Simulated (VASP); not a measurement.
**SiO2 under changes of volume**

One of the cells (12.584 Å³/atom); the others are scaled copies at fixed shape and fractional positions:

```xyz
9
Lattice="4.9136 0.0000 0.0000 -2.4568 4.2553 0.0000 0.0000 0.0000 5.4165" Properties=species:S:1:pos:R:3 pbc="T T T"
Si    2.2874    0.0000    3.6110
Si    1.3131    2.2743    0.0000
Si   -1.1437    1.9810    1.8055
O     3.2302    0.5773    2.4158
O     2.7985    2.5088    0.6103
O     1.3417    1.1692    4.2213
O     0.3417    1.7465    1.1952
O     0.7734    3.6780    4.8062
O    -1.1151    3.0861    3.0007
```

The cell comes from a database or a generator and needn't be the stable form of this composition.

| Property | Result |
| --- | --- |
| Program | VASP 6.6.1 |
| Functional | PBE |
| Dispersion | D3(BJ) |
| Potentials or basis | VASP PAW PBE potentials, release 64 (Si, O) |
| Cutoff | 520 eV |
| k mesh | 6 × 6 × 4 |
| Occupations | gaussian, width 0.02 eV |
| Spin | no spin polarisation |

```csv
volume (Å³/atom),energy over the lowest point (meV/atom),pressure (GPa),gap on the mesh (eV),largest force (eV/Å)
12.080,?,?,?,?
12.332,3.87,4.3,6.00,0.243
12.584,0.00,0.3,5.84,0.012
12.835,2.12,-3.3,5.68,0.208
13.087,9.64,-6.6,5.52,0.407
```

Q: What does the run at 12.080 Å³/atom give?

A: Energy over the lowest point 14.40 meV/atom; pressure 8.7 GPa; gap on the mesh 6.16 eV; largest force 0.498 eV/Å.

Worked out: A Birch-Murnaghan fit of order 2 (a polynomial in V^(-2/3)) to the other rows has its minimum at 12.62 Å³/atom with B0 = V·E''(V) = 188 GPa at fixed shape and positions, which overstates the stiffness. It gives 14.35 meV/atom at 12.080 Å³/atom, against the run's 14.40, and -dE/dV = 8.9 GPa, against 8.7. A straight line through the other rows of the gap, of slope -8.08 eV per unit of ln V, extrapolates to 6.17 eV, against the run's 6.16.

Energies are extrapolated to zero smearing.

A mesh can miss the band edges.

Time and hardware: 5 timed runs behind this (PBE+D3(BJ) equation of state; inputs of 9 atoms) took 15 to 21 s of wall time each (median 19 s), on 4 MPI ranks of Intel Xeon Platinum 8488C (Sapphire Rapids). Launch command: `mpirun -np 4 vasp_std > vasp.out`. The hosts were shared, so the times are rough.
